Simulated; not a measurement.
YN, DFT, LDA, all-electron LAPW, scalar-relativistic, run on 1 thread of Arm Neoverse N1 on a shared host.

The geometry is COD entry 9008768, unchecked; take it as a test cell. The listed cell was then made from it by scaling, straining or moving an atom.

Command: `dft run input.yaml --threads 1 --pin off --max-ram 3072MiB --backend cpu --events-out ev --progress --plain --runs-dir out`

```yaml
crystal:
  lattice:
    - [-0.073155, 2.4019225, 2.4019225]
    - [2.4019225, -0.073155, 2.4019225]
    - [2.4019225, 2.4019225, -0.073155]
  atoms:
    - { symbol: "Y", position: [0.0, 0.0, 0.0] }
    - { symbol: "N", position: [0.5, 0.5, 0.5] }
kpoints:
  mp_grid: { grid: [9, 9, 9] }
  band_path:
    path:
      - [0.0, 0.0, 0.0]
      - [0.5, 0.5, 0.5]
      - [0.2579113083, 0.5, 0.7420886917]
      - [-0.2579113083, 0.2579113083, 0.5]
      - [0.0, 0.0, 0.5]
      - [0.0, 0.0, 0.0]
      - [-0.3789556542, 0.0, 0.3789556542]
      - [0.0, 0.3789556542, 0.6210443458]
      - [0.0, 0.5, 0.5]
    npoints: 5
scf:
  occupations: { method: fermi_dirac, width: 0.03 }
hamiltonian:
  xc: lda
  pseudopotentials: { kind: all_electron, lapw: { basis_error: 0.0005 } }
output:
  forces: true
  stress: true
  eigenvalues: true
```

(1) How large is the problem that the program sets up?

(2) Estimate the wall time and the peak memory.

## Answers

(1) 85 irreducible k-points, 283 plane waves at Γ, 22 bands.

(2) 30 s of wall time for 9 SCF iterations, with a peak of 0.37 GiB. Times on shared machines scatter by tens of per cent.
